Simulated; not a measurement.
Na5LuW4O16: 176Lu nuclear quadrupole resonance

Cell: a structure deposited in the COD, ions relaxed with PBE at fixed cell.

```cif
data_Na5LuW4O16
_symmetry_space_group_name_H-M 'I4_1/a:1'
_symmetry_Int_Tables_number 88
_cell_length_a 11.3870
_cell_length_b 11.3870
_cell_length_c 11.2820
_cell_angle_alpha 90.000
_cell_angle_beta 90.000
_cell_angle_gamma 90.000
loop_
_atom_site_label
_atom_site_type_symbol
_atom_site_symmetry_multiplicity
_atom_site_Wyckoff_symbol
_atom_site_fract_x
_atom_site_fract_y
_atom_site_fract_z
Na1 Na 16 f 0.1188 0.2940 0.9700
Na9 Na 4 a 0.0000 0.5000 0.2500
Lu Lu 4 b 0.5000 0.0000 0.2500
W W 16 f 0.1824 0.5920 0.0099
O21 O 16 f 0.3234 0.5801 0.9336
O29 O 16 f 0.1809 0.7158 0.1044
O37 O 16 f 0.5598 0.1134 0.4111
O45 O 16 f 0.1461 0.4684 0.1005
```

One atom of each set is listed; the run and its k-mesh use a cell of 52 atoms with edges of 9.83, 9.83, 9.83 Å.

Computed with an electronic-structure code: DFT, PBE, plane waves and PAW, scalar-relativistic, 420 eV cutoff, Γ-centred 3×3×3 k-points, Fermi–Dirac smearing 0.02 eV.

176Lu: I = 7, Q = 4970 mb (year-2017 value). Static lattice, zero field.

Q: The simulated lines lie at 4.61, 13.8, 23.0, 32.3, 41.5, 50.7, 59.9 MHz. What are |C_Q|, η and |V_zz| at Lu?

A: The lines follow from diagonalising the quadrupole Hamiltonian. Here |C_Q| = 559 MHz, η = 0.00 and |V_zz| = 4.65 × 10²¹ V/m². The calculation gives V_zz negative; the lines don't show the sign. The site has 8 O at 2.33 Å.

An axis of threefold or higher order runs through Lu, so V_zz lies along it and η is zero.

Without spin–orbit coupling the gradients at and beside Lu can be off by some per cent, at some sites by more.

The run behind this (52 atoms in its input) took 3.6 min (wall time) on 4 threads of Arm Neoverse V1. The command was `dft run input.yaml --threads 4 --pin off --max-ram 8192MiB --backend cpu --events-out ev --progress --plain --runs-dir out`. The host was shared, so the time is rough. The program was a development build.
